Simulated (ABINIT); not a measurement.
Wanted: the native input for an ABINIT 10.8.3 (patched build) run.

```
Task                : single point
Functional          : PBE
Potentials or basis : PseudoDojo NC SR PBE v0.5 standard
Cutoff              : 1306 eV
k mesh              : 5 × 5 × 5
Occupations         : fermi-dirac, width 0.05 eV
Spin                : collinear spin, ferromagnetic start
Starting moments    : [2.0, 2.0, 1.0, 1.0, 1.0, 1.0] μB
```

Crystal: Ti2Co.

```
CELL_PARAMETERS angstrom
0.00000 3.36500 3.36500
3.36500 0.00000 3.36500
3.36500 3.36500 0.00000
ATOMIC_POSITIONS crystal
Co 0.75000 0.75000 0.75000
Co 0.50000 0.50000 0.50000
Ti 0.12500 0.62500 0.12500
Ti 0.12500 0.12500 0.62500
Ti 0.62500 0.12500 0.12500
Ti 0.12500 0.12500 0.12500
```

The input as run:

run.abi

```
# Pseudopotentials
pp_dirpath "./"
pseudos "Co.upf, Ti.upf"

# Structure
acell 3*1.0 Angstrom
rprim
     0.0000000000     3.3650000000     3.3650000000
     3.3650000000     0.0000000000     3.3650000000
     3.3650000000     3.3650000000     0.0000000000
ntypat 2
znucl 27 22
natom 6
typat 1 1 2 2 2 2
xred
     0.7500000000     0.7500000000     0.7500000000
     0.5000000000     0.5000000000     0.5000000000
     0.1250000000     0.6250000000     0.1250000000
     0.1250000000     0.1250000000     0.6250000000
     0.6250000000     0.1250000000     0.1250000000
     0.1250000000     0.1250000000     0.1250000000

# Plane-wave basis
ecut 1306.146540 eV

# k points
kptopt 1
ngkpt 5 5 5
nshiftk 1
shiftk 0.0 0.0 0.0

# Exchange and correlation
ixc 11

# Bands and occupations
nband 52
occopt 3
tsmear 0.05 eV

# Spin
nsppol 2
spinat
     0.0000000000     0.0000000000     2.0000000000
     0.0000000000     0.0000000000     2.0000000000
     0.0000000000     0.0000000000     1.0000000000
     0.0000000000     0.0000000000     1.0000000000
     0.0000000000     0.0000000000     1.0000000000
     0.0000000000     0.0000000000     1.0000000000

# SCF cycle
nstep 100
tolvrs 1.0e-10

# Output
iomode 3
prtwf 0
prteig 0
prtebands 0
enunit 2
prtden 1
prtvha 1
prtvclmb 1
prtpot 1
```

Potentials or basis: PseudoDojo NC SR PBE v0.5 standard.

The run is started by

```sh
$ mpirun --bind-to none -np 4 abinit run.abi > log 2>&1
```

Results of the run:

```
Pressure                                              : 24.0 GPa
Band gap on the k mesh                                : none (metal or under the smearing width)
Net moment                                            : 1.63 μB per cell
Site moments                                          : Co +0.68; Ti +0.08 μB
Valence electrons inside the program's atomic spheres : Co 15.17; Ti 9.85
```

Caveat: small starting moments can end in a higher magnetic state in this program.

Wall time 5.3 min on 4 MPI ranks on Arm Neoverse V2 (shared host), peak memory 0.8 GiB a rank.
